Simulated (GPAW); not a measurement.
Input of a GPAW 26.7.0 run:

run.py

```python
from ase.eos import EquationOfState
from ase.io import Trajectory, read
from ase.units import GPa
from gpaw import GPAW

atoms = read('GaP.xyz')

traj = Trajectory('eos.traj', 'w')
volumes, energies = [], []
for x in [0.94, 0.96, 0.98, 1.0, 1.02, 1.04, 1.06]:
    a = atoms.copy()
    a.set_cell(atoms.cell * x**(1 / 3), scale_atoms=True)
    calc = GPAW(mode='fd',
                h=0.16,
                xc='PBE',
                kpts={'size': (6, 6, 3), 'gamma': True},
                occupations={'name': 'fermi-dirac', 'width': 0.05},
                nbands=18,
                convergence={'density': 1e-05, 'energy': 1e-05},
                maxiter=150,
                txt=f'eos-{x:.2f}.txt')
    a.calc = calc
    energies.append(a.get_potential_energy(force_consistent=True))
    volumes.append(a.get_volume())
    calc.write(f'eos-{x:.2f}.gpw')
    traj.write(a)
    print(f'{x:.2f} {volumes[-1]:10.4f} A^3 {energies[-1]:14.6f} eV', flush=True)

v0, e0, B = EquationOfState(volumes, energies, eos='birchmurnaghan').fit()
print(f'V0 = {v0:.4f} A^3, E0 = {e0:.6f} eV, B0 = {B / GPa:.2f} GPa')
```

GaP.xyz

```xyz
4
Lattice="3.8417188846 0.0000000000 0.0000000000 -1.9208594423 3.3270261483 0.0000000000 0.0000000000 0.0000000000 6.3329327300" Properties=species:S:1:pos:R:3 pbc="T T T"
Ga    -0.0000000002      2.2180174323      0.0003450815
Ga     1.9208594425      1.1090087160      3.1668114465
P     -0.0000000002      2.2180174323      2.3681717595
P      1.9208594425      1.1090087160      5.5346381245
```

Potentials or basis: GPAW PAW data sets (gpaw-data 1.2.1), fd.

Command:

```console
$ OMP_NUM_THREADS=1 python run.py
```

(1) Estimate the equilibrium volume.

(2) Estimate the pressure derivative of the bulk modulus.

(3) Estimate the bulk modulus at fixed shape and positions.

## Answers

(1) 21.29 Å³/atom.

(2) 4.5.

(3) 80 GPa.

Caveat: the data sets keep Ga 3d, Li 1s and Be 1s frozen, and some such compounds lay over 1.5 % in volume off other programs; the cell was scaled at fixed shape and fractional positions, which overstates the stiffness of a crystal with free parameters, most of all of layers and chains.

The PBE equation of state behind this (4 atoms in its input) needed 4.2 min on one thread of Arm Neoverse V1. The host was shared with other jobs.
